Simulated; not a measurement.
# Calculated gradients around a point defect for PbF2 with Br replacing F

Defect: Br replacing F, neutral cell, 24 atoms; a supercell of PbF2 (space group Pnma) built from a COD entry, with the ions relaxed around the defect (PBE).

```
Pb Br F
1.0
     0.00000    3.89098    7.63574
     6.42689    0.00000    7.63574
     6.42689    3.89098    0.00000
Pb Br F
8 1 15
Direct
  0.05482 0.04415 0.69518
  0.58855 0.50255 0.16145
  0.44029 0.43152 0.81417
  0.93583 0.93597 0.30971
  0.04305 0.56104 0.20214
  0.54786 0.05623 0.70695
  0.45679 0.98474 0.29321
  0.94621 0.43624 0.80379
  0.37893 0.72816 0.37107
  0.82693 0.23098 0.92307
  0.16739 0.75872 0.07829
  0.67171 0.25439 0.58261
  0.19587 0.36988 0.01266
  0.73734 0.82840 0.55413
  0.26192 0.16973 0.48808
  0.74309 0.67433 0.00691
  0.51665 0.27573 0.23335
  0.04260 0.80388 0.70740
  0.98442 0.17137 0.29855
  0.45145 0.70434 0.76558
  0.82995 0.53581 0.46029
  0.28971 0.07605 0.92005
  0.70152 0.98290 0.04848
  0.18717 0.48289 0.56283
```

Atoms are numbered from 1 in the order listed; like atoms form one site, named after its first atom.

The defect sits at fractional position (0.3789, 0.7282, 0.3711).

All values are calculated (DFT, PBE, plane waves and PAW, scalar-relativistic, 420 eV cutoff, Γ-centred 3×3×3 k-points, Fermi–Dirac smearing 0.01 eV), not measured.

Conventions: |V_zz| ≥ |V_yy| ≥ |V_xx|, η = (V_xx − V_yy)/V_zz, C_Q = eQV_zz/h.

Moments used: Q(79Br) = 308.7 mb. A dash for C_Q marks nuclei without such a moment.

The last gradient column comes from a run on the pure host: its own cell of 12 atoms at the same lattice, PBE, 4×7×4 k-points, ions relaxed with PBE. Small differences can come from the two k-meshes. Its pressure is 3 GPa.

Problem. What gradients do the nuclei at and around the defect feel?

Solution. The run is not spin-polarised.

| site | atoms alike | distance (Å) | to the next image (Å) | V_zz (10²¹ V/m²) | η | C_Q (MHz) | V_zz (η) in the pure host |
| --- | --- | --- | --- | --- | --- | --- | --- |
| Br | 1 | 0.00 | 7.51 | -7.67 | 0.74 | -57.3 | F -1.87 (0.54) |
| Pb2 | 1 | 2.80 | 5.32 | -10.99 | 0.30 | – | -3.96 (0.59) |
| Pb7 | 1 | 2.80 | 6.50 | -12.39 | 0.15 | – | -3.96 (0.59) |
| Pb3 | 2 | 2.82 | 6.09 | -17.83 | 0.85 | – | -3.96 (0.59) |
| F11 | 2 | 2.93 | 5.30 | -2.67 | 0.57 | – | -1.87 (0.54) |
| F21 | 2 | 2.96 | 5.97 | 3.22 | 0.20 | – | -0.94 (0.98) |
| F19 | 2 | 3.02 | 4.56 | 1.72 | 0.28 | – | -0.94 (0.98) |
| F18 | 1 | 3.31 | 5.78 | 1.70 | 0.96 | – | -0.94 (0.98) |
| F24 | 1 | 3.35 | 5.81 | 0.59 | 0.86 | – | -0.94 (0.98) |
| F17 | 1 | 4.49 | 5.28 | 0.29 | 0.98 | – | -0.94 (0.98) |
| Pb5 | 2 | 4.77 | 4.82 | -10.35 | 0.50 | – | -3.96 (0.59) |

The nearest sites are listed, then the nearest (where missing) and the farthest of each element: 11 of 18 sites, with |V_zz| up to 6.29 on the others.

Against the pure host, among the host's own atoms, the gradient tensor moves most on Pb3 at 2.82 Å, by 16.46 along its most changed direction (V_zz from -3.96 to -17.83, now along another axis); on Pb5, the farthest listed (4.77 Å), it moves by 8.03. On Pb2, Pb3, F21, F19, F18 and F24 the largest value lies along another axis than in the host, so the two V_zz can't be compared directly.

The impurity has 4 Pb at 2.80–2.82 Å.

The defect repeats with the cell of 24 atoms, so it feels its images. Pb5 lies about as near to a second image as to the first, so V_zz and η there (zeros too) aren't those beside a lone defect. The relaxation keeps the site symmetry m of the start, so the impurity can move only within its mirror plane; a start off the site could end lower. Spin–orbit coupling is left out, which by the program's warning shifts gradients at and beside Pb by some per cent, and by up to a factor of two. The cell keeps the host's lattice, and with the defect in it the PBE pressure is 8 GPa. Where η is near 1 the sign of V_zz means little.

The relaxation (10 steps) took 9.2 min of wall time (9.2 min of CPU time) and 1 GiB at its peak, on 1 thread of Arm Neoverse V2 (aarch64; 8 cores open to the job, memory cap 3.0 GiB, no GPU), a shared host with a load of 0.8 a core.
